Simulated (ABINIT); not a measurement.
# AlAs (F-43m) in ABINIT: further runs, part 2 of 2

ABINIT 10.8.3 (patched build). Earlier steps stand in the parts before.

### 3 Band structure, r2SCAN

run.abi reads:

```
# Datasets: ground state, then fixed potential
ndtset 2

# Pseudopotentials
pp_dirpath "./"
pseudos "As.GGA_PBE-JTH.xml, Al.GGA_PBE-JTH.xml"

# Structure
acell 3*1.0 Angstrom
rprim
     0.0000000000     2.8304000000     2.8304000000
     2.8304000000     0.0000000000     2.8304000000
     2.8304000000     2.8304000000     0.0000000000
ntypat 2
znucl 33 13
natom 2
typat 1 2
xred
     0.7500000000     0.7500000000     0.7500000000
     0.0000000000     0.0000000000     0.0000000000

# Plane-wave basis
ecut 18.0
pawecutdg 36.0

# Exchange and correlation
ixc -497498
usekden 1
pawxcdev 0

# Bands and occupations
occopt 3
tsmear 0.00183747

# SCF cycle
nstep 100

# Output
iomode 3
prtwf 0
prteig 0
prtebands 0
enunit 1
prtden1 1
prtkden1 1

# Dataset 1
kptopt1 1
ngkpt1 8 8 8
nshiftk1 1
shiftk1 0.0 0.0 0.0
nband1 13
tolvrs1 1.0e-7

# Dataset 2: bands along G-X-W-K-G-L-U-W-L-K
iscf2 -2
getden2 1
getkden2 1
nband2 19
nbdbuf2 4
tolwfr2 1.0e-11
kptopt2 -9
ndivsm2 6
prteig2 1
prtvol2 -3
kptbounds2
     0.0000000000     0.0000000000     0.0000000000
     0.5000000000     0.0000000000     0.5000000000
     0.5000000000     0.2500000000     0.7500000000
     0.3750000000     0.3750000000     0.7500000000
     0.0000000000     0.0000000000     0.0000000000
     0.5000000000     0.5000000000     0.5000000000
     0.6250000000     0.2500000000     0.6250000000
     0.5000000000     0.2500000000     0.7500000000
     0.5000000000     0.5000000000     0.5000000000
     0.3750000000     0.3750000000     0.7500000000
```

Potentials or basis: JTH PAW PBE v2.0.

Run with:

```
$ mpirun --bind-to none -np 4 abinit run.abi > log 2>&1
```

run.abo:

```text
.Version 10.8.3 of ABINIT
 DATASET    1 : space group F-4 3 m (#216); Bravais cF (face-center cubic)
================================================================================
 Values of the parameters that define the memory need for DATASET  1.
     intxc =       0    ionmov =       0      iscf =      17    lmnmax =      18
     lnmax =       6     mgfft =      30  mpssoang =       3    mqgrid =    3001
     natom =       2  nloc_mem =       2    nspden =       1   nspinor =       1
    nsppol =       1      nsym =      24    n1xccc =       1    ntypat =       2
    occopt =       3   xclevel =       2
       mpw =        1135          nfft =       27000          nkpt =          29
Pmy_natom=         1
 PAW method is used; the additional fine FFT grid is defined by:
   mgfftf=        45    nfftf =     91125
================================================================================
================================================================================

 DATASET    2 : space group F-4 3 m (#216); Bravais cF (face-center cubic)
================================================================================
 Values of the parameters that define the memory need for DATASET  2.
     intxc =       0    ionmov =       0      iscf =      -2    lmnmax =      18
     lnmax =       6     mgfft =      30  mpssoang =       3    mqgrid =    3001
     natom =       2  nloc_mem =       2    nspden =       1   nspinor =       1
    nsppol =       1      nsym =      24    n1xccc =       1    ntypat =       2
    occopt =       3   xclevel =       2
       mpw =        1135          nfft =       27000          nkpt =         103
Pmy_natom=         1
 PAW method is used; the additional fine FFT grid is defined by:
   mgfftf=        45    nfftf =     91125
================================================================================
================================================================================

--------------------------------------------------------------------------------
------------- Echo of variables that govern the present computation ------------
--------------------------------------------------------------------------------
 -outvars: echo values of preprocessed input variables --------
            acell      1.8897261259E+00  1.8897261259E+00  1.8897261259E+00 Bohr
              amu      7.49215900E+01  2.69815390E+01
             ecut      1.80000000E+01 Hartree
           enunit           1
           getden1          0
           getden2          1
          getkden1          0
          getkden2          1
             iscf1         17
             iscf2         -2
              ixc     -497498
           jdtset        1    2
           kptopt1          1
           kptopt2         -9
         kptrlatt        8    0    0      0    8    0      0    0    8
          kptrlen1     6.05134157E+01
          kptrlen2     3.00000000E+01
            natom           2
            nband1         13
            nband2         19
           nbdbuf1          0
           nbdbuf2          4
           ndtset           2
           ndivsm1          0
           ndivsm2          6
            ngfft          30      30      30
          ngfftdg          45      45      45
             nkpt1         29
             nkpt2        103
            nstep         100
             nsym          24
           ntypat           2
           occopt           3
        pawecutdg      3.60000000E+01 Hartree
         pawxcdev           0
        prtebands           0
           prteig1          0
           prteig2          1
[... 1087 lines left out ...]
 -3.2174E-02  3.3169E-02  9.3350E-02  2.5879E-01  3.6231E-01  4.8649E-01
  4.9602E-01  5.0791E-01  5.4656E-01  7.3737E-01  7.6832E-01  7.8516E-01
  8.0080E-01

Result for kinetic energy density :

--------------------------------------------------------------------------------
 Total kinetic energy density [Ha/Bohr^3]
)     Maximum=    1.9950E-01  at reduced coord.    0.7333    0.7333    0.8444
)     Minimum=    1.2059E-03  at reduced coord.    0.2444    0.2444    0.2444
   Integrated=    4.7736E+00
--------------------------------------------------------------------------------

--- !ResultsGS
iteration_state: {dtset: 2, }
comment   : Summary of ground state results
lattice_vectors:
- [  0.0000000,   5.3486808,   5.3486808, ]
- [  5.3486808,   0.0000000,   5.3486808, ]
- [  5.3486808,   5.3486808,   0.0000000, ]
lattice_lengths: [   7.56418,    7.56418,    7.56418, ]
lattice_angles: [ 60.000,  60.000,  60.000, ] # degrees, (23, 13, 12)
lattice_volume:   3.0603426E+02
convergence: {deltae:  0.000E+00, res2:  0.000E+00, residm:  9.986E-12, diffor:  0.000E+00, }
etotal    :  -1.06876813E+02
entropy   :   0.00000000E+00
fermie    :   1.95448006E-01
cartesian_stress_tensor: null
pressure_GPa: null
xred      :
- [  7.5000E-01,   7.5000E-01,   7.5000E-01, As]
- [  0.0000E+00,   0.0000E+00,   0.0000E+00, Al]
cartesian_forces: null
force_length_stats: {min: null, max: null, mean: null, }
...

 Integrated electronic density in atomic spheres:
 ------------------------------------------------
 Atom  Sphere_radius  Integrated_density
    1        2.10392         12.78886711
    2        1.90363          0.72348277

================================================================================

 ----iterations are completed or convergence reached----

 Mean square residual over all n,k,spin=   51.039E-13; max=  99.860E-13
 reduced coordinates (array xred) for    2 atoms
       0.750000000000      0.750000000000      0.750000000000
       0.000000000000      0.000000000000      0.000000000000

 cartesian coordinates (angstrom) at end:
    1      4.24560000000000     4.24560000000000     4.24560000000000
    2      0.00000000000000     0.00000000000000     0.00000000000000
 length scales=  1.889726125908  1.889726125908  1.889726125908 bohr
              =  1.000000000000  1.000000000000  1.000000000000 angstroms
 Eigenvalues (   eV  ) for nkpt= 103  k points:
 kpt#   1, nband= 19, wtk=  1.00000, kpt=  0.0000  0.0000  0.0000 (reduced coord)
 -30.71897  -30.71897  -30.71897  -30.70834  -30.70834   -7.92608    4.41314    4.41314
   4.41314    7.08172    9.10499    9.10499    9.10499   14.04286   14.04286   14.12844
  16.73312   16.73312   16.73312
 kpt#   2, nband= 19, wtk=  1.00000, kpt=  0.0294  0.0000  0.0294 (reduced coord)
 -30.71897  -30.71895  -30.71895  -30.70834  -30.70833   -7.91406    4.30176    4.37899
   4.37899    7.19968    9.06153    9.15805    9.15805   13.88026   14.05932   14.19764
  16.76091   16.76091   16.84427
 kpt#   3, nband= 19, wtk=  1.00000, kpt=  0.0588  0.0000  0.0588 (reduced coord)
 -30.71900  -30.71889  -30.71889  -30.70836  -30.70830   -7.87814    4.01420    4.28136
   4.28136    7.50404    8.93843    9.31204    9.31204   13.47763   14.10843   14.39986
  16.84404   16.84404   17.09952
 kpt#   4, nband= 19, wtk=  1.00000, kpt=  0.0882  0.0000  0.0882 (reduced coord)
 -30.71903  -30.71880  -30.71880  -30.70838  -30.70826   -7.81865    3.62895    4.13305
   4.13305    7.90590    8.75372    9.55373    9.55373   12.97869   14.18988   14.71597
  16.98262   16.98262   17.39124
 kpt#   5, nband= 19, wtk=  1.00000, kpt=  0.1176  0.0000  0.1176 (reduced coord)
[... 381 lines left out ...]
   2.84857    7.48500   10.90194   11.78222   11.93585   14.24539   14.89668   18.21779
  20.10779   20.36717   22.79977
 kpt# 101, nband= 19, wtk=  1.00000, kpt=  0.4000  0.4000  0.7000 (reduced coord)
 -30.71886  -30.71748  -30.71722  -30.70852  -30.70777   -5.99026   -0.83919    0.96012
   2.72879    7.31118   10.76693   12.24108   12.32871   14.05783   14.75503   19.04653
  20.34541   20.80526   22.37863
 kpt# 102, nband= 19, wtk=  1.00000, kpt=  0.3875  0.3875  0.7250 (reduced coord)
 -30.71898  -30.71737  -30.71713  -30.70859  -30.70771   -5.92984   -0.84121    0.86889
   2.62482    7.16126   10.32690   12.84627   12.89553   13.87317   14.71701   19.83374
  20.52719   21.19131   21.97870
 kpt# 103, nband= 19, wtk=  1.00000, kpt=  0.3750  0.3750  0.7500 (reduced coord)
 -30.71910  -30.71727  -30.71706  -30.70865  -30.70765   -5.89410   -0.87550    0.90258
   2.54017    7.04207    9.85889   13.23806   13.49752   13.82096   14.87267   20.06476
  20.90702   21.36516   21.79091

== END DATASET(S) ==============================================================
================================================================================

 -outvars: echo values of variables after computation  --------
            acell      1.8897261259E+00  1.8897261259E+00  1.8897261259E+00 Bohr
           etotal1    -1.0687681294E+02
            fcart1    -0.0000000000E+00 -0.0000000000E+00 -0.0000000000E+00
                      -0.0000000000E+00 -0.0000000000E+00 -0.0000000000E+00
            rprim      0.0000000000E+00  2.8304000000E+00  2.8304000000E+00
                       2.8304000000E+00  0.0000000000E+00  2.8304000000E+00
                       2.8304000000E+00  2.8304000000E+00  0.0000000000E+00
           strten1    -1.8415992148E-05 -1.8415992148E-05 -1.8415992148E-05
                       0.0000000000E+00  0.0000000000E+00  0.0000000000E+00
           xangst      4.2456000000E+00  4.2456000000E+00  4.2456000000E+00
                       0.0000000000E+00  0.0000000000E+00  0.0000000000E+00
             xred      7.5000000000E-01  7.5000000000E-01  7.5000000000E-01
                       0.0000000000E+00  0.0000000000E+00  0.0000000000E+00
 Calculation completed.
```

What came out:

- Free energy: -2908.2662 eV
- Pressure: 0.5 GPa
- Band gap on the k mesh: 1.80 eV, indirect (least direct gap 2.67 eV)
- Band gap along the path: 1.80 eV, indirect (least direct gap 2.67 eV)
- Valence electrons inside the program's atomic spheres: As 12.79; Al 0.72

Levels at the corners of the path, in eV from the valence-band top:
```tsv
point	band 6	band 7	band 8	band 9	band 10	band 11	band 12	band 13
Γ	-12.34	0.00	0.00	0.00	2.67	4.69	4.69	4.69
X	-10.27	-5.56	-2.26	-2.26	1.80	2.68	11.20	11.20
W	-10.24	-5.20	-3.28	-2.89	4.74	6.17	6.29	6.57
K	-10.31	-5.29	-3.51	-1.87	2.63	5.45	8.82	9.08
Γ	-12.34	0.00	0.00	0.00	2.67	4.69	4.69	4.69
L	-10.85	-5.72	-0.86	-0.86	2.63	5.11	5.11	8.41
U	-10.31	-5.29	-3.51	-1.87	2.63	5.45	8.82	9.08
W	-10.24	-5.20	-3.28	-2.89	4.74	6.17	6.29	6.57
L	-10.85	-5.72	-0.86	-0.86	2.63	5.11	5.11	8.41
K	-10.31	-5.29	-3.51	-1.87	2.63	5.45	8.82	9.08
```

Caveat: totals of a meta-GGA on PAW files have another zero than those of a GGA; the PAW data sets were made with another functional, which shifts forces and pressure a little.
